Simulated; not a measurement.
**Al2O3: a relaxation**

Aim: relax the cell and atoms of Al2O3.

Method: DFT LDA, scalar-relativistic, plane waves, PAW.

## 1. The structure to begin with

It takes space group R-3 (No. 148, trigonal). The conventional cell has a = 4.798 Å, b = 4.798 Å, c = 13.388 Å, α = 90.00°, β = 90.00°, γ = 120.00°. Al (site symmetry -3) is surrounded by 6 O at 1.91 Å. Al (site symmetry -3) is surrounded by 6 O at 1.92 Å. Al (site symmetry 3) has 6 O at 1.83 to 2.00 Å as nearest neighbours. O (site symmetry 1) has 4 Al at 1.83 to 2.00 Å as nearest neighbours.

Structure file:

```
CELL_PARAMETERS angstrom
2.39880 1.38495 4.46271
-2.39880 1.38495 4.46271
0.00000 -2.76990 4.46271
ATOMIC_POSITIONS crystal
Al 0.00000 0.00000 0.00000
Al 0.50000 0.50000 0.50000
Al 0.69320 0.69320 0.69320
Al 0.30680 0.30680 0.30680
O 0.39604 0.10797 0.72036
O 0.89203 0.27964 0.60396
O 0.27964 0.60396 0.89203
O 0.72036 0.39604 0.10797
O 0.10797 0.72036 0.39604
O 0.60396 0.89203 0.27964
```

Source of the structure: the Materials Project (structure only).

## 2. A first look at the start

input.yaml reads:

```yaml
crystal:
  lattice:
    - [2.3988000139, 1.3849478338, 4.4627087]
    - [-2.3988000139, 1.3849478338, 4.4627087]
    - [0.0, -2.7698956675, 4.4627087]
  atoms:
    - { symbol: Al, position: [0.0, 0.0, 0.0] }
    - { symbol: Al, position: [0.5, 0.5, 0.5] }
    - { symbol: Al, position: [0.69319815, 0.69319815, 0.69319815] }
    - { symbol: Al, position: [0.30680185, 0.30680185, 0.30680185] }
    - { symbol: O, position: [0.39603771, 0.10797252, 0.72036147] }
    - { symbol: O, position: [0.89202748, 0.27963853, 0.60396229] }
    - { symbol: O, position: [0.27963853, 0.60396229, 0.89202748] }
    - { symbol: O, position: [0.72036147, 0.39603771, 0.10797252] }
    - { symbol: O, position: [0.10797252, 0.72036147, 0.39603771] }
    - { symbol: O, position: [0.60396229, 0.89202748, 0.27963853] }
basis:
  ecutwfc: 420
kpoints:
  mp_grid: { grid: [6, 6, 6] }
hamiltonian:
  xc: lda
scf:
  occupations: { method: gaussian, width: 0.1 }
output:
  forces: true
  stress: true
  eigenvalues: true
```

Started as:

```console
dft run input.yaml --threads 2 --pin off --max-ram 5120MiB --backend cpu --events-out ev --progress --plain --runs-dir out
```

The program printed (excerpt; [...] marks lines left out):

```text
[...]
SCF converged after 6 iterations
Free energy (F): -5399.016896 eV
[...]
E sigma→0 (E₀):  -5399.016896 eV
Fermi energy:    9.617243 eV
[...]
--- Forces (eV/Å), atoms counted from 1 ---
  atom   1  Al     0.00000000     0.00000000    -0.00000000
  atom   2  Al     0.00000000     0.00000000     0.00000000
  atom   3  Al    -0.00000000     0.00000000     0.01358216
  atom   4  Al     0.00000000    -0.00000000    -0.01358216
  atom   5  O     -0.03482683     0.03839889    -0.04761436
  atom   6  O     -0.05066783    -0.01096148     0.04761436
  atom   7  O      0.01584100     0.04936037     0.04761436
  atom   8  O     -0.01584100    -0.04936037    -0.04761436
[...]
--- Stress (GPa, compression-positive) ---
       -4.060948      -0.000000      -0.000000
        0.000000      -4.060948       0.000000
       -0.000000       0.000000      -3.552967
  P = ⅓ Tr σ = -3.8916 GPa (-38.916 kbar)
--- Band table (eV; the first three rows and the last of 40) ---
[...]
```

Wall time 7.9 s (2 threads of Intel Xeon Platinum 8259CL at 2.50GHz (Skylake/Cascade Lake), shared host); peak memory 0.45 GiB.

The probe gives pressure -3.9 GPa, largest force 0.07 eV/Å, gap on this mesh 5.98 eV.

## 3. The relaxation

Changes to input.yaml since step 2:

```diff
@@ -23,3 +23,3 @@
 scf:
-  occupations: { method: gaussian, width: 0.1 }
+  occupations: { method: gaussian, width: 0.02 }
 output:
@@ -28 +28,10 @@
   eigenvalues: true
+  write_density: true
+  write_potential: true
+  elf: true
+  volumetric_format: npy
+relax:
+  adjacent_minimum: "off"
+  f_tol: 0.005
+  max_steps: 80
+  cell: { stress_tol: 0.05 }
```

Started as:

```console
dft run input.yaml --threads 2 --pin off --max-ram 5120MiB --backend cpu --events-out ev --progress --plain --runs-dir out
```

The program printed:

```text
Warning: RAYON_NUM_THREADS=2 ignored (pool sized by the plan → 2); use --threads N
Engine: dft, x86_64-unknown-linux-gnu
Pseudopotentials: kind: paw
Pseudopotential: Al, paw, valence charge 3, recommended cutoff 420 eV (normal), Al.paw
Pseudopotential: O, paw, valence charge 6, recommended cutoff 420 eV (normal), O.paw
Functional definition: SPW92
  exchange = slater_x
  correlation = pw_c
Crystal: 10 atoms, lattice volume = 88.956 Å³
Basis set: ecut = 420 eV, 1725 PW (Γ)
Bands: 34, of which v1, the nominal top of the filled ones, is band 24 counted from 1 (23 counted from 0)
Symmetry: 6 space group operations
Space group: R-3 (ITA 148), of the structure as read, at distance tolerance 4.5e-5 Å
k-points: 40 of 216
Non-local potential: Al, projectors of the file, l = 0: 2, l = 1: 2, l = 2: 1
Non-local potential: O, projectors of the file, l = 0: 2, l = 1: 2, l = 2: 1
PAW form: soft (Blöchl's): semilocal exchange-correlation on the pseudo side does not see the compensation charge
PAW frozen core: Al, regenerated for the run's functional, and the local potential with it (the file was generated under x = pbe(κ = 0.804, μ = 0.2195149727645171), c = pbe(β = 0.06672455060314922))
PAW frozen core: O, regenerated for the run's functional, and the local potential with it (the file was generated under x = pbe(κ = 0.804, μ = 0.2195149727645171), c = pbe(β = 0.06672455060314922))
PAW one-centre angular grid: Al, 110 points (default); XC on 64 Gauss nodes
PAW one-centre angular grid: O, 110 points (default); XC on 64 Gauss nodes
Initial density: superposition of atomic densities (neutral atoms: chi_scale 0, normalization atom), corrected by the library's trained network
Initial wavefunctions: pseudopotential atomic-orbital guess
Functional: x = slater, c = lda
SCF iter   1: F=—  HF=-5399.083426 eV  |F-HF|=—  |Δ(HF+E_count)|=         —  Δρ=1.65e-2  dr2=2.12e-1  ethr=1.77e-3  ⟨swp⟩=7.5  Hψ=7292  notcnv=0  defer=7
preconditioner: auto → Resta (q_TF=auto, 2.462 Å⁻¹)  ε∞=3.6  [insulator: Δε(μ)=5.830 eV  Ē_g=17.014 eV  σ=0.020 eV  W_gap=1.00  n_scr=20 (ndim 8)  ℏωp=27.3 eV  f_vac=0.004  D(μ)=0.00/eV (n_scr^D=0)  ε∞_Penn≈3.6]
SCF iter   2: F=—  HF=-5399.019205 eV  |F-HF|=—  |Δ(HF+E_count)|=   6.42e-2  Δρ=3.89e-3  dr2=5.71e-3  ethr=4.42e-4  ⟨swp⟩=2.5  Hψ=2660  notcnv=0  defer=159
SCF iter   3: F=—  HF=-5399.017534 eV  |F-HF|=—  |Δ(HF+E_count)|=   1.67e-3  Δρ=1.88e-3  dr2=1.85e-3  ethr=1.19e-5  ⟨swp⟩=2.2  Hψ=1853  notcnv=0  defer=159
SCF iter   4: F=—  HF=-5399.016896 eV  |F-HF|=—  |Δ(HF+E_count)|=   6.38e-4  Δρ=1.57e-4  dr2=1.84e-5  ethr=3.85e-6  ⟨swp⟩=2.0  Hψ=2040  notcnv=0  defer=159
SCF iter   5: F=—  HF=-5399.016896 eV  |F-HF|=—  |Δ(HF+E_count)|=   4.45e-9  Δρ=2.63e-5  dr2=3.89e-7  ethr=3.83e-8  ⟨swp⟩=2.5  Hψ=2050  notcnv=0  defer=159
SCF iter   6: F=-5399.016896 eV  HF=-5399.016896 eV  |F-HF|=5.40e-9  |Δ(HF+E_count)|=   3.59e-8  Δρ=4.67e-6  dr2=2.27e-8  ethr=2.08e-10  ⟨swp⟩=15.9  Hψ=10242  notcnv=0
SCF 1 converged in 6 iterations: F = -5399.016896 eV  dr2 = 2.27e-8
relax step   1: F+E_penalty+E_count = -5399.01689599 eV  Δ(F+E_penalty+E_count) = +0.000e0 eV  max|allowed force component| = 5.067e-2 eV/Å  Δτ_max = 0.0000 Å  P = -3.892 GPa  Ω = 88.956 Å³  (6 SCF iters, dr2 threshold 1.00e-7 eV, accepted)
Crystal: 10 atoms, lattice volume = 88.277 Å³
Basis set: ecut = 420 eV, 1719 PW (Γ)
Initial density: handed on by an earlier stage of this run
Initial wavefunctions: those handed on with the density
iter 1 solved again at ethr=4.04e-6 eV; its pass at ethr=3.10e-3 eV (dr2=1.94e-3 eV) is discarded
SCF iter   1: F=—  HF=-5399.035232 eV  |F-HF|=—  |Δ(HF+E_count)|=         —  Δρ=1.58e-3  dr2=1.96e-3  ethr=4.04e-6  ⟨swp⟩=2.9  Hψ=6138  notcnv=0
preconditioner: auto → Resta (q_TF=auto, 2.465 Å⁻¹)  ε∞=3.5  [insulator: Δε(μ)=6.078 eV  Ē_g=17.232 eV  σ=0.020 eV  W_gap=1.00  n_scr=20 (ndim 8)  ℏωp=27.4 eV  f_vac=0.002  D(μ)=0.00/eV (n_scr^D=0)  ε∞_Penn≈3.5]
SCF iter   2: F=—  HF=-5399.034599 eV  |F-HF|=—  |Δ(HF+E_count)|=   6.33e-4  Δρ=4.11e-4  dr2=1.31e-4  ethr=4.04e-6  ⟨swp⟩=2.0  Hψ=2439  notcnv=0
SCF iter   3: F=—  HF=-5399.034549 eV  |F-HF|=—  |Δ(HF+E_count)|=   5.03e-5  Δρ=1.99e-4  dr2=3.93e-5  ethr=2.73e-7  ⟨swp⟩=1.8  Hψ=1926  notcnv=0
SCF iter   4: F=-5399.034536 eV  HF=-5399.034536 eV  |F-HF|=3.27e-8  |Δ(HF+E_count)|=   1.32e-5  Δρ=2.77e-5  dr2=7.78e-7  ethr=2.08e-9  ⟨swp⟩=10.7  Hψ=11665  notcnv=0
SCF 2 converged in 4 iterations: F = -5399.034536 eV  dr2 = 7.78e-7
relax step   2: F+E_penalty+E_count = -5399.03453555 eV  Δ(F+E_penalty+E_count) = -1.764e-2 eV  max|allowed force component| = 3.521e-2 eV/Å  Δτ_max = 0.0022 Å  P = -2.194 GPa  Ω = 88.277 Å³  energy of the carried Pulay correction = +4.891e-3 eV  (4 SCF iters, dr2 threshold 1.00e-6 eV, accepted)
Crystal: 10 atoms, lattice volume = 87.420 Å³
Basis set: ecut = 420 eV, 1689 PW (Γ)
iter 1 solved again at ethr=6.69e-6 eV; its pass at ethr=3.10e-3 eV (dr2=3.21e-3 eV) is discarded
SCF iter   1: F=—  HF=-5399.047582 eV  |F-HF|=—  |Δ(HF+E_count)|=         —  Δρ=2.05e-3  dr2=3.30e-3  ethr=6.69e-6  ⟨swp⟩=3.0  Hψ=6182  notcnv=0
preconditioner: auto → Resta (q_TF=auto, 2.469 Å⁻¹)  ε∞=3.5  [insulator: Δε(μ)=6.188 eV  Ē_g=17.340 eV  σ=0.020 eV  W_gap=1.00  n_scr=20 (ndim 8)  ℏωp=27.5 eV  f_vac=0.001  D(μ)=0.00/eV (n_scr^D=0)  ε∞_Penn≈3.5]
SCF iter   2: F=—  HF=-5399.046520 eV  |F-HF|=—  |Δ(HF+E_count)|=   1.06e-3  Δρ=5.32e-4  dr2=2.29e-4  ethr=6.69e-6  ⟨swp⟩=2.0  Hψ=2476  notcnv=0
SCF iter   3: F=—  HF=-5399.046441 eV  |F-HF|=—  |Δ(HF+E_count)|=   7.91e-5  Δρ=2.62e-4  dr2=6.80e-5  ethr=4.76e-7  ⟨swp⟩=1.3  Hψ=1545  notcnv=0
SCF iter   4: F=—  HF=-5399.046420 eV  |F-HF|=—  |Δ(HF+E_count)|=   2.12e-5  Δρ=3.75e-5  dr2=1.58e-6  ethr=1.42e-7  ⟨swp⟩=2.2  Hψ=2297  notcnv=0
SCF iter   5: F=-5399.046420 eV  HF=-5399.046420 eV  |F-HF|=3.97e-8  |Δ(HF+E_count)|=   2.32e-8  Δρ=9.11e-6  dr2=6.32e-8  ethr=2.08e-9  ⟨swp⟩=11.9  Hψ=10485  notcnv=0
SCF 3 converged in 5 iterations: F = -5399.046420 eV  dr2 = 6.32e-8
relax step   3: F+E_penalty+E_count = -5399.04641983 eV  Δ(F+E_penalty+E_count) = -1.188e-2 eV  max|allowed force component| = 9.689e-3 eV/Å  Δτ_max = 0.0032 Å  P = +0.057 GPa  Ω = 87.420 Å³  energy of the carried Pulay correction = +1.111e-2 eV  (5 SCF iters, dr2 threshold 1.00e-6 eV, accepted)
[... 8 lines left out ...]
relax step   4: F+E_penalty+E_count = -5399.04628045 eV  Δ(F+E_penalty+E_count) = +1.394e-4 eV  max|allowed force component| = 5.943e-3 eV/Å  Δτ_max = 0.0001 Å  P = +0.004 GPa  Ω = 87.440 Å³  energy of the carried Pulay correction = +1.096e-2 eV  (4 SCF iters, dr2 threshold 3.39e-8 eV, accepted)
[... 8 lines left out ...]
relax step   5: F+E_penalty+E_count = -5399.04630182 eV  Δ(F+E_penalty+E_count) = -2.138e-5 eV  max|allowed force component| = 7.537e-4 eV/Å  Δτ_max = 0.0007 Å  P = -0.002 GPa  Ω = 87.438 Å³  energy of the carried Pulay correction = +1.098e-2 eV  (4 SCF iters, dr2 threshold 2.21e-9 eV, accepted)
[... 8 lines left out ...]
relax step   6: F+E_penalty+E_count = -5399.03607668 eV  Δ(F+E_penalty+E_count) = +1.023e-2 eV  max|allowed force component| = 8.556e-4 eV/Å  Δτ_max = 0.0000 Å  P = -0.203 GPa  Ω = 87.438 Å³  stress off target by 2.05e-1 GPa  SCF on the basis re-selected at this cell (its energy is not comparable with the rows above)  (5 SCF iters)
[... 9 lines left out ...]
relax step   7: F+E_penalty+E_count = -5399.03671344 eV  Δ(F+E_penalty+E_count) = -6.368e-4 eV  max|allowed force component| = 5.945e-4 eV/Å  Δτ_max = 0.0003 Å  P = -0.004 GPa  Ω = 87.358 Å³  energy of the carried Pulay correction = +5.855e-4 eV  (4 SCF iters, dr2 threshold 1.05e-7 eV, accepted)
iter 1 solved again at ethr=6.39e-8 eV; its pass at ethr=3.10e-3 eV (dr2=3.07e-5 eV) is discarded
SCF iter   1: F=—  HF=-5399.036253 eV  |F-HF|=—  |Δ(HF+E_count)|=         —  Δρ=9.68e-6  dr2=2.13e-8  ethr=6.39e-8  ⟨swp⟩=3.7  Hψ=11521  notcnv=0
preconditioner: auto → Resta (q_TF=auto, 2.469 Å⁻¹)  ε∞=3.5  [insulator: Δε(μ)=6.177 eV  Ē_g=17.332 eV  σ=0.020 eV  W_gap=1.00  n_scr=20 (ndim 8)  ℏωp=27.5 eV  f_vac=0.002  D(μ)=0.00/eV (n_scr^D=0)  ε∞_Penn≈3.5]
SCF iter   2: F=—  HF=-5399.036253 eV  |F-HF|=—  |Δ(HF+E_count)|=   8.74e-8  Δρ=4.47e-6  dr2=7.47e-9  ethr=4.44e-11  ⟨swp⟩=2.7  Hψ=2444  notcnv=0
SCF iter   3: F=—  HF=-5399.036253 eV  |F-HF|=—  |Δ(HF+E_count)|=  8.91e-11  Δρ=1.81e-6  dr2=1.48e-9  ethr=1.56e-11  ⟨swp⟩=2.0  Hψ=2077  notcnv=0
SCF iter   4: F=-5399.036253 eV  HF=-5399.036253 eV  |F-HF|=1.55e-11  |Δ(HF+E_count)|=  7.91e-11  Δρ=3.09e-7  dr2=7.99e-11  ethr=1.00e-12  ⟨swp⟩=5.5  Hψ=7114  notcnv=0
SCF 8 converged in 4 iterations: F = -5399.036253 eV  dr2 = 7.99e-11
relax step   8: F+E_penalty+E_count = -5399.03625278 eV  Δ(F+E_penalty+E_count) = +4.607e-4 eV  max|allowed force component| = 5.588e-4 eV/Å  Δτ_max = 0.0000 Å  P = -0.010 GPa  Ω = 87.358 Å³  stress off target by 1.06e-2 GPa  SCF on the basis re-selected at this cell (its energy is not comparable with the rows above)  (4 SCF iters)
basis re-selected at this cell: Δ(F+E_penalty+E_count) = +4.607e-4 eV, ΔP = -0.006 GPa vs the last step (what re-selecting the basis moved, of the pressure what is left beyond the Pulay correction that the steps carried, after the strain that the cell walked since its last selection, with what the two solves' SCF thresholds leave and, on support functions, any second-order correction that the steps lacked; it is no measure of the basis error at this ecutwfc). This SCF's stress stands 1.06e-2 GPa from its target on what of the cell is left free (relax.cell.stress_tol is 5.00e-2 GPa) and its largest allowed force component is 5.59e-4 eV/Å (relax.f_tol is 5.00e-3 eV/Å): within both
SCF converged after 4 iterations
Free energy (F): -5399.036253 eV
Harris-Foulkes:  -5399.036253 eV  (|F-HF|=1.55e-11)
Internal energy: -5399.036253 eV  (E = F + TS)
E sigma→0 (E₀):  -5399.036253 eV
Fermi energy:    9.941053 eV
--- Per-component energies (eV) ---
  E_band       = 27.565637
  E_kinetic    = 1179.538902
  E_local      = -2122.455961  (includes V_loc(G=0)·N_el)
  E_nonlocal   = 339.326802
  E_hartree    = 783.105168
  E_xc         = -604.825039
  E_vxc        = -692.894055  (∫ρ·V_xc dr)
  E_paw        = -2660.790270  (= ΣΔE_a)
  E_vpaw       = -242.175875  (= ΣTr[D̂ρ^β])
  E_aug_tail   = 0.015416  (compensation charges beyond the density's cutoff)
  E_ewald      = -2313.755666
  E_core_change = 0.804395  (= ΣΔE_core)
  E_smearing   = -0.000000  (= −TS)
  E_closure    = 0.000000  (closes the sum)
  Σ components = -5399.036253   (vs F -5399.036253, Δ=0.00e0)
--- Forces (eV/Å), atoms counted from 1 ---
  atom   1  Al    -0.00000000     0.00000000    -0.00000000
  atom   2  Al     0.00000000     0.00000000    -0.00000000
  atom   3  Al    -0.00000000     0.00000000     0.00013787
  atom   4  Al     0.00000000    -0.00000000    -0.00013787
  atom   5  O     -0.00055883     0.00000512    -0.00003221
  atom   6  O     -0.00028384    -0.00048140     0.00003221
  atom   7  O     -0.00027498     0.00048652     0.00003221
  atom   8  O      0.00027498    -0.00048652    -0.00003221
  atom   9  O      0.00028384     0.00048140    -0.00003221
  atom  10  O      0.00055883    -0.00000512     0.00003221
  max |Σ_I F_I| component: 1.19e-18 eV/Å
--- Stress (GPa, compression-positive) ---
       -0.010593      -0.000000      -0.000000
        0.000000      -0.010593       0.000000
        0.000000       0.000000      -0.009359
  P = ⅓ Tr σ = -0.0102 GPa (-0.102 kbar)
--- Band table (eV; the first three rows and the last of 40) ---
  k-point 0: bands = ["-12.2629", "-9.7229", "-9.3585", "-9.3585", "-9.3371", "-9.3371", "0.0821", "1.2495", "1.6269", "1.6269", "1.9097", "2.2434", "2.2434", "3.7217", "3.9586", "5.4217", "5.4217", "5.8399", "5.8399", "6.0619", "6.0619", "6.8149", "6.8363", "6.8363", "13.0296", "15.8063", "17.6985", "18.4434", "18.5554", "18.5554", "19.1985", "19.4922", "19.4922", "20.0997"]
  k-point 1: bands = ["-12.1190", "-9.8022", "-9.5847", "-9.5325", "-9.2517", "-9.2027", "0.1693", "1.0450", "1.4315", "1.5752", "2.0797", "2.5893", "2.7139", "4.0690", "4.4042", "5.0145", "5.2063", "5.6646", "5.7794", "5.8742", "5.9321", "6.5118", "6.7881", "6.8400", "13.6233", "16.2057", "17.1946", "17.9421", "18.2935", "18.5775", "19.0702", "19.4151", "19.8106", "20.1714"]
  k-point 2: bands = ["-11.7136", "-10.3412", "-9.6843", "-9.5627", "-9.2537", "-9.1674", "0.3503", "0.6943", "1.6530", "1.8017", "2.1480", "3.1739", "3.6232", "4.2711", "4.4222", "4.5361", "5.0928", "5.1483", "5.4989", "5.7648", "5.9618", "6.2069", "6.6691", "6.7278", "14.8568", "16.4992", "16.6979", "17.2042", "17.9373", "18.4489", "18.7366", "19.0803", "19.4910", "19.9187"]
  k-point 39: bands = ["-11.8302", "-10.4387", "-9.4408", "-9.4408", "-9.2756", "-9.2756", "0.7105", "1.4270", "2.2116", "2.2116", "2.3694", "2.3694", "2.9483", "3.6827", "3.8624", "4.7732", "4.8542", "4.8542", "5.4016", "5.4016", "6.0272", "6.0272", "6.7815", "6.7815", "15.1749", "15.2296", "17.4186", "18.2121", "19.2390", "19.2680", "19.2680", "19.5076", "19.6128", "19.6128"]
--- Relaxed structure (6 steps of the walk, 6 accepted, 2 SCFs on fresh bases) ---
  F+E_penalty+E_count = -5399.03625278 eV   max|allowed force component| = 5.588e-4 eV/Å   (the final SCF, on the basis selected at the relaxed cell)
  cell:  # Å, volume = 87.3577 Å³
    - [2.3856645382251234, 1.3773640633569673, 4.4309001655713764]
    - [-2.3856645382251234, 1.3773640633569673, 4.4309001655713764]
    - [-2.1322406515350523e-19, -2.754728126664291, 4.430900165586808]
  atoms:
    - { symbol: Al, position: [3.059404316408812e-20, -1.5027374274108297e-20, 3.869099749564322e-21] }
    - { symbol: Al, position: [0.49999999999999994, 0.49999999999999994, 0.4999999999999999] }
    - { symbol: Al, position: [0.6936681849534257, 0.6936681849534257, 0.6936681849534257] }
    - { symbol: Al, position: [0.30633181504657414, 0.30633181504657414, 0.30633181504657414] }
    - { symbol: O, position: [0.3955187881281135, 0.10868290378778878, 0.7208539108248839] }
    - { symbol: O, position: [0.8913170962122113, 0.2791460891751162, 0.6044812118718866] }
    - { symbol: O, position: [0.2791460891751161, 0.6044812118718864, 0.8913170962122112] }
    - { symbol: O, position: [0.7208539108248839, 0.3955187881281135, 0.10868290378778872] }
    - { symbol: O, position: [0.10868290378778867, 0.7208539108248838, 0.39551878812811336] }
    - { symbol: O, position: [0.6044812118718865, 0.8913170962122112, 0.2791460891751159] }
```

It took 58 s on 2 threads of Intel Xeon Platinum 8259CL at 2.50GHz (Skylake/Cascade Lake), shared host; peak memory 0.47 GiB.

Step by step:

| step | energy from step 1 (eV/cell) | largest force component (eV/Å) | pressure (GPa) | volume (Å³) |
| --- | --- | --- | --- | --- |
| 1 | 0.0000 | 0.0507 | -3.89 | 88.96 |
| 2 | -0.0176 | 0.0352 | -2.19 | 88.28 |
| 3 | -0.0295 | 0.0097 | 0.06 | 87.42 |
| 4 | -0.0294 | 0.0059 | 0.00 | 87.44 |
| 5 | -0.0294 | 0.0008 | 0.00 | 87.44 |
| 6 | -0.0192 | 0.0009 | -0.20 | 87.44 |
| 7 | -0.0198 | 0.0006 | 0.00 | 87.36 |
| 8 | -0.0194 | 0.0006 | -0.01 | 87.36 |

Step 1 is the start. Steps 6, 8 each repeat the geometry before them on a plane-wave basis chosen anew, so the energy can jump there without any move.

Lengths and angles in the start's conventional setting:

|  | before | after | change |
| --- | --- | --- | --- |
| a (Å) | 4.798 | 4.771 | -0.5 % |
| b (Å) | 4.798 | 4.771 | -0.5 % |
| c (Å) | 13.388 | 13.293 | -0.7 % |
| volume (Å³/atom) | 8.90 | 8.74 | -1.8 % |
| shortest distance (Å) | 1.828 | 1.819 | -0.5 % |
| space group (0.01 Å) | R-3 | R-3 | same |

Forces and stress were held to the start's 6 operations: a distortion of lower symmetry was not tested.

The maps below are laid out on this run's own conventional cell (a, b, c = 4.771, 4.771, 13.293 Å).

Density in a lattice plane of the grid's cell (edges 4.77 and 13.29 Å, at 0.000 of the third edge), which holds Al and O.

Ten even steps from '0' (0.03 e/Å³) to '9' (7.22 e/Å³):
```
00000630
00000530
00000000
00010000
00391000
00130000
00000010
00000680
00000220
00000000
00220000
00860000
00100000
00000310
00001930
00000100
00000000
00350000
00360000
00000000
```
Columns run along the first of these edges and rows up along the second, over one cell in 8 and 20 even steps from the bottom left corner. Atoms in the plane (fractional): Al at (0.00, 0.00), Al at (1.00, 0.50), Al at (1.00, 0.31), Al at (1.00, 0.69), O at (0.69, 0.59), O at (0.37, 0.74), O at (0.63, 0.26), O at (0.31, 0.41).

ELF in the same plane.

Values, 12 rows by 6 columns:
```
0.08 0.09 0.04 0.73 0.41 0.80
0.01 0.04 0.25 0.09 0.26 0.04
0.03 0.82 0.38 0.79 0.04 0.11
0.00 0.12 0.42 0.18 0.42 0.41
0.13 0.11 0.04 0.64 0.40 0.82
0.02 0.12 0.23 0.03 0.23 0.12
0.13 0.82 0.40 0.64 0.04 0.11
0.00 0.41 0.42 0.18 0.42 0.12
0.03 0.11 0.04 0.79 0.38 0.82
0.01 0.04 0.26 0.09 0.25 0.04
0.08 0.80 0.41 0.73 0.04 0.09
0.02 0.17 0.42 0.13 0.42 0.17
```
Columns run along the first of these edges and rows up along the second, over one cell in 6 and 12 even steps from the bottom left corner. Atoms in the plane (fractional): Al at (0.00, 0.00), Al at (1.00, 0.50), Al at (1.00, 0.31), Al at (1.00, 0.69), O at (0.69, 0.59), O at (0.37, 0.74), O at (0.63, 0.26), O at (0.31, 0.41).

Both are smooth fields of the valence electrons: close to the nuclei they are not physical.

The highest ELF values outside the cores: 0.86 on the O–Al line, 0.7 Å from O; 0.84 in the shell around O, 0.7 Å from O.

## 4. Results

| quantity | value |
| --- | --- |
| relaxed cell (conventional) | a = 4.771 Å, b = 4.771 Å, c = 13.293 Å, α = 90.00°, β = 90.00°, γ = 120.00° |
| space group (0.01 Å) | R-3 (No. 148) |
| volume | 8.74 Å³/atom |
| formation energy (elements from runs with the same settings, not shown) | -3.34 eV/atom |
| gap on the mesh | 6.18 eV |

In words: The cell shrank by 1.8 % in volume on relaxing.

The gaps are Kohn-Sham values of a semilocal functional, not quasiparticle or optical gaps. Such gaps usually fall short of the measured ones.
